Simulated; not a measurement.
**A run on ZrS that went wrong**

Intended: ZrS, PBEsol, plane waves and PAW. The input:

```yaml
crystal:
  lattice:
    - [0.0, 2.625, 2.625]
    - [2.625, 0.0, 2.625]
    - [2.625, 2.625, 0.0]
  atoms:
    - { symbol: Zr, position: [0.0, 0.0, 0.0] }
    - { symbol: S, position: [0.5, 0.5, 0.5] }
basis:
  ecutwfc: 420
kpoints:
  mp_grid: { grid: [14, 14, 14] }
hamiltonian:
  xc: pbesol
scf:
  occupations: { method: gaussian, width: 0.1 }
  max_iter: 2
  convergence: { accept_max_iter: true }
  initial_density: { chi_scale: 0, normalization: atom }
output:
  forces: true
  stress: true
  eigenvalues: true
```

Command:

```bash
dft run input.yaml --threads 1 --pin off --max-ram 2560MiB --backend cpu --events-out ev --progress --plain --runs-dir out
```

From the log (HF is the Harris–Foulkes energy, dr2 the density residual in eV):

```text
Warning: output.stress: scf.convergence.accept_max_iter lets an SCF close with its threshold on dr2 unmet. What such a close leaves in the stress no threshold then bounds, and a free energy that looks settled does not show it. To mend it, remove scf.convergence.accept_max_iter
Pseudopotential: Zr, paw, valence charge 12, recommended cutoff 420 eV (normal)
Pseudopotential: S, paw, valence charge 6, recommended cutoff 420 eV (normal)
Crystal: 2 atoms, lattice volume = 36.176 Å³
Basis set: ecut = 420 eV, 725 PW (Γ), exchange–correlation on 50×50×50 points (8 copies of the dense FFT grid, shifted against one another)
Bands: 13, of which v1, the nominal top of the filled ones, is band 9 counted from 1 (8 counted from 0)
Symmetry: 48 space group operations
Space group: Fm-3m (ITA 225), of the structure as read, at distance tolerance 3.3e-5 Å
k-points: 104 of 2744
PAW frozen core: Zr, regenerated for the run's functional, and the local potential with it (the file was generated under x = pbe(κ = 0.804, μ = 0.2195), c = pbe(β = 0.0667))
PAW frozen core: S, regenerated for the run's functional, and the local potential with it (the file was generated under x = pbe(κ = 0.804, μ = 0.2195), c = pbe(β = 0.0667))
Initial density: superposition of atomic densities
SCF iter   1: HF=-5016.724553 eV  Δρ=2.95e-2  dr2=5.10e-1
automatic band count: the SCF goes on with 17 bands, as 13 were too few: the levels above may hold too much charge
SCF iter   2: F=-5016.524880 eV  HF=-5016.598838 eV  Δρ=1.51e-2  dr2=1.08e-1
stopped at the declared iteration budget: scf.max_iter = 2 spent with dr2 = 1.1e-1 eV against the standard gate 1.0e-7 eV (scf.convergence.accept_max_iter; the run is reported unconverged — every observable carries the unconverged density's error)
SCF 1 stopped at its iteration budget after 2 iterations (unconverged): F = -5016.524880 eV  dr2 = 1.08e-1
SCF stopped at the declared iteration budget after 2 iterations (unconverged)
Free energy (F): -5016.524880 eV
E sigma→0 (E₀):  -5016.521144 eV
Entropy (-TS):   -0.007471 eV (-3.736 meV/atom)
Fermi energy:    14.559051 eV
--- Forces (eV/Å), atoms counted from 1 ---
  atom   1  Zr    -0.00000000     0.00000000    -0.00000000
  atom   2  S     -0.00000000     0.00000000    -0.00000000
--- Stress (GPa, compression-positive) ---
       -6.080969      -0.000000      -0.000000
        0.000000      -6.080969      -0.000000
       -0.000000       0.000000      -6.080969
  P = ⅓ Tr σ = -6.0810 GPa (-60.810 kbar)
```

Question: Name the fault and the cure.

Answer: The fault is an unconverged density accepted at the iteration limit. The numbers come from a density that isn't self-consistent. The cure is a higher limit and no acceptance.

Fix (which also takes the starting density of the reference run):

```diff
 scf:
-  max_iter: 2
-  convergence: { accept_max_iter: true }
-  initial_density: { chi_scale: 0, normalization: atom }
```

Result of the mended run: a pressure of -6.43 GPa, no gap.

The mended run took 5.9 s on 1 thread of Arm Neoverse V1, with other jobs on the host, peak memory 0.34 GiB.